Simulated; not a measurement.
## Defect calculation, host MgO

All numbers below come from an electronic-structure code, DFT PBE, scalar-relativistic, plane waves, PAW. Run with 420 eV cutoff, 2×2×2 k-mesh, Gaussian smearing of 0.01 eV, collinear spin in charge 0 alone.

Host crystal, relaxed:

```
CELL_PARAMETERS angstrom
0.00000 2.12679 2.12679
2.12679 0.00000 2.12679
2.12679 2.12679 0.00000
ATOMIC_POSITIONS crystal
Mg 0.00000 0.00000 0.00000
O 0.50000 0.50000 0.50000
```

Supercell of 54 atoms, rows in host cell vectors: -3 3 0; 0 3 0; 0 3 -3. Atoms relax at the host's cell from a start displaced at random by 0.06 Å near the defect, so other minima may exist. The cell is small, so energies carry finite-size errors of tenths of an eV. The host's Kohn–Sham gap is 4.46 eV. Atoms are taken from and returned to the elements' standard states. Charged cells are corrected for image charges with the computed static dielectric tensor (mean 11.2) and aligned with the host's potential at far atoms (alignment terms reach 0.20 eV; the program doubts the alignment in some charges, where it is up to 0.20 eV). No band-filling term is added, and the Fermi level counts from the host's valence band top.

The defect is a foreign atom on a Mg site at (0.000, 0.000, 0.000) of the host cell.

| charge | E_f at the valence band top (eV) | over the neutral state (eV) | moment (μB) | largest move (Å) | atoms near the site |
| --- | --- | --- | --- | --- | --- |
| 0 | 3.26 | 0.00 | 0.25 | 0.05 | 6 O at 2.18 Å |
| -1 | 3.48 | 0.21 | 0.00 | 0.05 | 6 O at 2.18 Å |

Among the charges computed the stable one is 0 at the valence band top, changing to -1 at 0.21 eV. In charge 0 the cell has partly filled bands: a level of the defect may be part filled, the carrier may sit in the host's bands, or levels may cross between the k points, so transitions that involve it are doubtful. Fractional moments come from partly filled bands of the small cell.

Problem. Which element is it? Judge by the nearest distance in charge 0 and covalent radii.
A. F
B. Li
C. K
D. Rb
E. P

Solution. B. The nearest neighbour is O at 2.18 Å, and the summed covalent radii with O are 1.23 Å for F, 2.69 Å for K, 1.94 Å for Li, 1.73 Å for P, 2.86 Å for Rb, so Li fits best. Bonds can miss such sums by a tenth of an ångström or more.

Cost: 3 runs of about 8.1 core-minutes in all, on AMD EPYC 9R45 (Zen 5) (shared hosts).